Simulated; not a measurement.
# Two states of CrF3

```
CELL_PARAMETERS angstrom
2.53085 1.46119 4.47134
-2.53085 1.46119 4.47134
0.00000 -2.92237 4.47134
ATOMIC_POSITIONS crystal
Cr 0.00000 0.00000 0.00000
Cr 0.50000 0.50000 0.50000
F 0.86530 0.63470 0.25000
F 0.25000 0.86530 0.63470
F 0.63470 0.25000 0.86530
F 0.13470 0.36530 0.75000
F 0.75000 0.13470 0.36530
F 0.36530 0.75000 0.13470
```

The numbers come from plane-wave PAW DFT: r2SCAN, 500 eV, 5×5×5 Γ-centred k points, fermi-dirac occupations (width 0.1 eV). Nothing was relaxed.

State A: Cr1 up, Cr2 up (collinear spin). State B: Cr1 down, Cr2 up (collinear spin).

Compare the two self-consistent states.

State B is lower by 3.4 meV an atom at zero smearing.

| state | free energy (meV/atom) | largest moment in a small sphere (μB) | net moment (μB/cell) | gap on mesh (eV) | pressure (GPa) | largest force (eV/Å) |
| --- | --- | --- | --- | --- | --- | --- |
| A | 3.4 | 2.43 | 6.00 | 2.21 | -4.6 | 0.13 |
| B | 0.0 | 2.40 | 0.00 | 2.94 | -5.0 | 0.18 |

Origin: a database entry at a rescaled volume. Caveats: an odd or shifted mesh can miss the band edges, so this level's true gap may be smaller.

Of two timed runs behind this (inputs of 8 atoms), the shorter took 2 min of wall time and the longer 5.1 min, on one thread (processor not recorded). The program was a development build.
